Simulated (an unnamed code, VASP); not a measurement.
# LiHF2: VASP beside the unnamed code

```xyz
4
Lattice="1.4670 0.8470 4.3667 -1.4670 0.8470 4.3667 0.0000 -1.6939 4.3667" Properties=species:S:1:pos:R:3 pbc="T T T"
Li    0.0000    0.0000    0.0000
H     0.0000    0.0000    6.5500
F     0.0000    0.0000    5.4143
F     0.0000    0.0000    7.6858
```

Alike in both runs: task single point; functional revPBE; k mesh 6 × 6 × 6; occupations gaussian, width 0.1 eV; no spin polarisation.

```csv
,VASP,unnamed code
version,VASP 6.6.1,unnamed code
potentials or method,"VASP PAW PBE potentials, release 64 (Li_sv, H, F)","scalar-relativistic, plane waves, PAW"
plane-wave cutoff (eV),520,420
valence electrons in the cell,18,18
```

VASP gave:

```
gap on the k mesh at the Fermi level (eV) : 8.72
least direct gap on the mesh (eV)         : 8.92
rms of the force components (eV/Å)        : 0.010
```

Problem. What did the unnamed code give for the same quantities?

Solution. gap on the k mesh at the Fermi level (eV): 8.75; least direct gap on the mesh (eV): 8.95; rms of the force components (eV/Å): 0.017.

Atom by atom the forces differ by 0.027 eV/Å (rms over components).

Caveats: the PAW data sets were made with another functional, which shifts forces and pressure a little (VASP). A k mesh can miss the band edges.

Cost of the runs:

|  | VASP | unnamed code |
| --- | --- | --- |
| wall time | not given | 5.5 s |
| run on | 1 core | 1 thread |
| processor | Intel Xeon Platinum 8375C (Ice Lake) | not recorded |
| launch command | `mpirun -np 1 vasp_std > vasp.out` | `dft run input.yaml --threads 1 --pin off --max-ram 1331MiB --backend cpu --events-out ev --progress --plain --runs-dir out` |

Each time is that of a single run on a shared host, so it is rough. A run may also have computed things that aren't shown. The unnamed code was a development build. These times show the scale of the cost.
